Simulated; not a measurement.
Relaxing In₂Au

Level of theory: DFT PBEsol, scalar-relativistic, plane waves, PAW. Run with 420 eV cutoff, 8×8×6 k-mesh, Gaussian smearing of 0.10 eV, no spin polarisation.

What was changed: uniaxial strain along a, with b, c and atoms relaxed: -2.0 %.

Spin–orbit coupling is left out, which can shift energies with elements as heavy as these.

Input:

```yaml
crystal:
  lattice:
    - [3.2045913358, 3.2045913358, 0.0]
    - [-3.2863411148, 3.2863411148, 0.0]
    - [0.0, 0.0, 6.5726822296]
  atoms:
    - { symbol: In, position: [0.0, 0.5, 0.75] }
    - { symbol: In, position: [0.5, 0.0, 0.75] }
    - { symbol: In, position: [0.5, 0.0, 0.25] }
    - { symbol: In, position: [0.0, 0.5, 0.25] }
    - { symbol: Au, position: [0.0, 0.0, 0.0] }
    - { symbol: Au, position: [0.5, 0.5, 0.5] }
basis:
  ecutwfc: 420
kpoints:
  mp_grid: { grid: [8, 8, 6] }
hamiltonian:
  xc: pbesol
scf:
  occupations: { method: gaussian, width: 0.1 }
output:
  forces: true
  stress: true
  eigenvalues: true
relax:
  adjacent_minimum: "off"
  f_tol: 0.008
  max_steps: 40
  cell: { stress_tol: 0.05, fix: [a, angles] }
```

F is the free energy. Steps run on the plane waves of an earlier cell, but the last one, and at times one on the way, on a freshly chosen basis, so a repeated geometry can differ a little in energy. The held parts of the cell keep their stress, so P needn't end at zero.

Steps:

```csv
step,F − F(1) (eV),largest force component (eV/Å),V (Å³/atom),P (GPa)
1,0.0000,0.121,23.073,0.70
2,-0.0015,0.097,23.096,0.59
3,-0.0046,0.001,23.098,0.59
4,-0.0046,0.001,23.098,0.59
```

Relaxed structure:

```xyz
6
Lattice="3.2046 3.2046 0.0000 -3.2874 3.2874 0.0000 0.0000 0.0000 6.5777" Properties=species:S:1:pos:R:3 pbc="T T T"
In   -1.6437    1.6437    4.9526
In    1.6023    1.6023    4.9140
In    1.6023    1.6023    1.6637
In   -1.6437    1.6437    1.6251
Au    0.0000    0.0000    0.0000
Au   -0.0414    3.2460    3.2888
```

It takes space group Immm (No. 71, orthorhombic). Conventional cell: a = 4.532 Å, b = 4.649 Å, c = 6.578 Å, α = 90.00°, β = 90.00°, γ = 90.00°. In (site symmetry mm2) is surrounded by 4 Au at 2.81 to 2.84 Å. Au (site symmetry mmm) is surrounded by 8 In at 2.81 to 2.84 Å.

The run converged. The run took about 2.7 core-minutes.